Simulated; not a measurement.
## Zr$_{3}$Cu$_{4}$Si$_{2}$: settings compared

The command:

```bash
dft run input.yaml --threads 1 --pin off --max-ram 2560MiB --backend cpu --events-out ev --progress --plain --runs-dir out
```

The input file (plane waves):

```yaml
crystal:
  lattice:
    - [3.198009, 5.53911, 0.0]
    - [-3.198009, 5.53911, 0.0]
    - [0.0, 0.0, 3.995002]
  atoms:
    - { symbol: Cu, position: [0.0, 0.0, 0.5] }
    - { symbol: Cu, position: [0.249, 0.751, 0.0] }
    - { symbol: Cu, position: [0.751, 0.0, 0.0] }
    - { symbol: Cu, position: [0.0, 0.249, 0.0] }
    - { symbol: Si, position: [0.3333, 0.3334, 0.0] }
    - { symbol: Si, position: [0.6667, 0.6666, 0.0] }
    - { symbol: Zr, position: [0.58, 0.42, 0.5] }
    - { symbol: Zr, position: [0.42, 0.0, 0.5] }
    - { symbol: Zr, position: [0.0, 0.58, 0.5] }
  symmetry: { tolerance: 0.0003 }
kpoints:
  mp_grid: { grid: [3, 3, 5], shift: [0, 0, 0] }
magnetization:
  spin_polarized: false
scf:
  occupations: { method: gaussian, width: 0.1056 }
hamiltonian:
  pseudopotentials: { kind: paw }
  xc: pbe
basis:
  ecutwfc: 420
output:
  forces: true
  stress: true
  eigenvalues: true
```

Origin of the cell: a database entry, scaled a little.

Output of this run (shortened):

```
SCF iter   1: F=—  HF=-40328.696127 eV  Δρ=3.75e-3  dr2=2.22e-2
SCF iter   2: F=—  HF=-40328.696996 eV  Δρ=2.02e-3  dr2=5.84e-3
SCF iter   3: F=—  HF=-40328.696677 eV  Δρ=1.53e-3  dr2=2.21e-3
SCF iter   4: F=—  HF=-40328.696224 eV  Δρ=1.93e-4  dr2=4.65e-5
SCF iter   5: F=—  HF=-40328.696201 eV  Δρ=5.61e-5  dr2=4.15e-6
SCF iter   6: F=—  HF=-40328.696201 eV  Δρ=4.81e-5  dr2=2.26e-6
SCF iter   7: F=—  HF=-40328.696201 eV  Δρ=1.24e-5  dr2=1.35e-7
SCF iter   8: F=-40328.696201 eV  HF=-40328.696201 eV  Δρ=5.60e-6  dr2=3.68e-8
SCF 1 converged in 8 iterations: F = -40328.696201 eV  dr2 = 3.68e-8
SCF converged after 8 iterations
Free energy (F): -40328.696201 eV
Harris-Foulkes:  -40328.696201 eV  (|F-HF|=2.67e-8)
Internal energy: -40328.678231 eV  (E = F + TS)
E sigma→0 (E₀):  -40328.687216 eV
Entropy (-TS):   -0.017970 eV (-1.997 meV/atom)
Fermi energy:    14.624886 eV
--- Per-component energies (eV) ---
  E_band       = -1830.050855
  E_kinetic    = 2281.299664
  E_local      = -23479.069916  (includes V_loc(G=0)·N_el)
  E_nonlocal   = 1831.138367
  E_hartree    = 10349.397674
  E_xc         = -959.233387
  E_vxc        = -1136.125421  (∫ρ·V_xc dr)
  E_paw        = -16524.014164  (= ΣΔE_a)
  E_vpaw       = -2026.117159  (= ΣTr[D̂ρ^β])
  E_aug_tail   = 0.001204  (compensation charges beyond the density's cutoff)
  E_ewald      = -13828.197673
  E_smearing   = -0.017970  (= −TS)
  Σ components = -40328.696201   (vs F -40328.696201, Δ=0.00e0)
--- Forces (eV/Å), atoms counted from 1 ---
  atom   1  Cu     0.000000     0.000000     0.000000
  atom   2  Cu    -0.128922     0.000000     0.000000
  atom   3  Cu     0.064461     0.111650     0.000000
  atom   4  Cu     0.064461    -0.111650     0.000000
  atom   5  Si     0.000000     0.000000     0.000000
  atom   6  Si    -0.000000    -0.000000     0.000000
  atom   7  Zr     0.497282    -0.000000     0.000000
  atom   8  Zr    -0.248641    -0.430659     0.000000
  atom   9  Zr    -0.248641     0.430659     0.000000
  max |Σ_I F_I| component: 5.55e-17 eV/Å
--- Stress (GPa, compression-positive) ---
       -0.986651       0.000000       0.000000
        0.000000      -0.986651       0.000000
        0.000000       0.000000       0.436090
  P = ⅓ Tr σ = -0.5124 GPa (-5.124 kbar)
```

The same input was run again with these changes:

1. `hamiltonian.dispersion` default → d4; `hamiltonian.hubbard` default → { sites: [{ species: Zr, l: d, u_eff: 4.0 }], double_counting: fll }
2. `scf.convergence.dr2_threshold` default → 1.0e-09
3. `scf.algorithm` default → direct_min; `hamiltonian.xc` pbe → pbesol
4. `kpoints.mp_grid.grid` [3, 3, 5] → [0, 3, 5]; `scf.max_iter` default → 80

| run | end | SCF iterations | P (GPa) | max force component (eV/Å) | moment (μB) | ΔE(σ→0) (meV/atom) |
| --- | --- | --- | --- | --- | --- | --- |
| base | converged | 8 | -0.51 | 0.497 | – | 0 |
| 1 | converged | 15 | -1.02 | 0.492 | – | – |
| 2 | converged | 10 | -0.51 | 0.497 | – | 0.00 |
| 3 | converged | 7 | -5.71 | 0.542 | – | – |
| 4 | input refused | 0 | – | – | – | – |

Energies are compared only where functional, datasets, charge and starting cell are the same.

Caveats of the base run: no moments, though an odd count or open d shells may carry them; the k mesh is coarse if the cell is a metal.

The base run took 4.4 s on 1 thread of Intel(R) Xeon(R) 6975P-C (Granite Rapids), on a shared host, peak memory 0.44 GiB, from the program's own first density.
